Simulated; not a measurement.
**²⁷Al NMR of the central transition in SrAlF5**

Cell: a refined structure from the COD, its atoms then relaxed with PBE in this cell.

Space group P2_1/c (No. 14); a = 8.9574, b = 7.4614, c = 13.4630 Å, β = 127.42°.

```csv
site,Wyckoff,site symmetry,x,y,z
Sr1,4e,1,0.7633,0.7785,0.0398
Sr5,4e,1,0.3236,0.7199,0.1399
Al9,4e,1,0.8043,0.6984,0.3136
Al13,4e,1,0.2052,0.7927,0.3364
F17,4e,1,0.9584,0.8118,0.2868
F21,4e,1,0.6164,0.7358,0.1507
F25,4e,1,0.1015,0.6624,0.1969
F29,4e,1,0.2619,0.6080,0.4400
F33,4e,1,0.4269,0.7835,0.3635
F37,4e,1,0.0096,0.3185,0.5227
F41,4e,1,0.7242,0.8925,0.3511
F45,4e,1,0.2736,0.9478,0.4588
F49,4e,1,0.1323,0.9888,0.2254
F53,4e,1,0.3506,0.4371,0.6687
```

One atom of each set is listed.

Level of theory: DFT, PBE, plane waves and PAW, scalar-relativistic, 420 eV cutoff, Γ-centred 3×3×2 k-points, Fermi–Dirac smearing 0.02 eV.

²⁷Al has I = 5/2 and Q = 146.6 mb (Pyykkö 2018); at 14.1 T its Larmor frequency is ν₀ = 156.6 MHz. Only the quadrupole interaction is simulated: positions count from each site's isotropic chemical shift, and J coupling is left out, as are shift anisotropy and dipolar coupling, which fast spinning averages.

Question: Give C_Q, η, the quadrupolar product P_Q = |C_Q|(1 + η²/3)^½, the second-order isotropic shift and the breadth of the pattern (fast magic-angle spinning) for each Al site.

Answer: 

```
site         first shell  C_Q (MHz)     η  P_Q (MHz)  δ_QIS (ppm)  breadth (kHz)
 Al9  6 F at 1.79–1.85 Å      -4.64  0.55       4.87        -5.80           2.11
Al13  6 F at 1.79–1.90 Å      -4.94  0.23       4.98        -6.08           2.16
```

δ_QIS = −(ν_Q²/30ν₀²)[I(I+1) − 3/4](1 + η²/3) × 10⁶ ppm with ν_Q = 3|C_Q|/[2I(2I−1)]; it falls as 1/B₀² in ppm, and the breadth as 1/B₀ in kHz.

The relaxation (5 steps) took 2.2 min of wall time (8.4 min of CPU time) and 3.7 GiB at its peak, on 4 threads of Arm Neoverse V2 (aarch64; 8 cores open to the job, memory cap 8.0 GiB, no GPU), a shared host with a load of 1.1 a core.
